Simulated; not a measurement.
# Gd4Si7Ni4: what a change of scf.eigensolver.kind does

Level of theory: PBEsol, collinear spin, scalar-relativistic; plane waves to 420 eV (PAW set soft_2), k-mesh 4×4×3 shifted by half a step. These are the settings of the reference run.

Cell:

```
cell
1.0
    -3.9948    0.0000   -3.9647
    -3.9948    0.0000    3.9647
    -1.9974    8.1017    0.0000
Gd Ni Si
4 4 7
Direct
  0.0737 0.8237 0.2111
  0.5693 0.3193 0.2135
  0.9283 0.1803 0.7847
  0.4303 0.6783 0.7847
  0.9667 0.7167 0.6360
  0.4619 0.2119 0.6491
  0.0353 0.2859 0.3572
  0.5359 0.7853 0.3572
  0.3943 0.1443 0.9276
  0.1012 0.3603 0.0754
  0.6103 0.8512 0.0754
  0.7468 0.4968 0.5025
  0.2518 0.0018 0.5025
  0.2515 0.4974 0.5021
  0.7474 0.0015 0.5021
```

The reference run of this cell is solved again as a single point with these keys changed:

| key | reference run | changed run |
| --- | --- | --- |
| scf.eigensolver.kind | not typed | davidson |

How does the changed run end?



```
                                    quantity  reference run  changed run
energy, changed less reference (meV an atom)              0          0.0
                        largest force (eV/Å)           0.02         0.02
                        gap on the mesh (eV)           0.00         0.00
                     moment of the cell (μB)          28.17        28.17
```

The results hardly move, so this setting matters little here, or the typed value is the one that the program takes anyway. It took 22 iterations.

Caveats: the reference run: Gd without a U keeps its half-filled shell, but its 4f levels lie too near the Fermi level; the reference run: open f or d shells may hold a state above the lowest; a single point, atoms not relaxed again.

Cost: 4 timed runs behind this (inputs of 8 to 16 atoms) needed 16 s to 2 min of wall time each, on 8 threads of Intel Xeon Platinum 8259CL (Skylake/Cascade Lake). For example: PBEsol single point (16 atoms), 16 s; PBEsol relaxation (15 atoms), 1.7 min; PBEsol cell relaxation (8 atoms), 2 min. Launch command: `dft run input.yaml --threads 8 --pin off --max-ram 14336MiB --backend cpu --events-out ev --progress --plain --runs-dir out`. The times give a sense of scale, and aren't a controlled comparison. The hosts were shared, and the program was a development build.
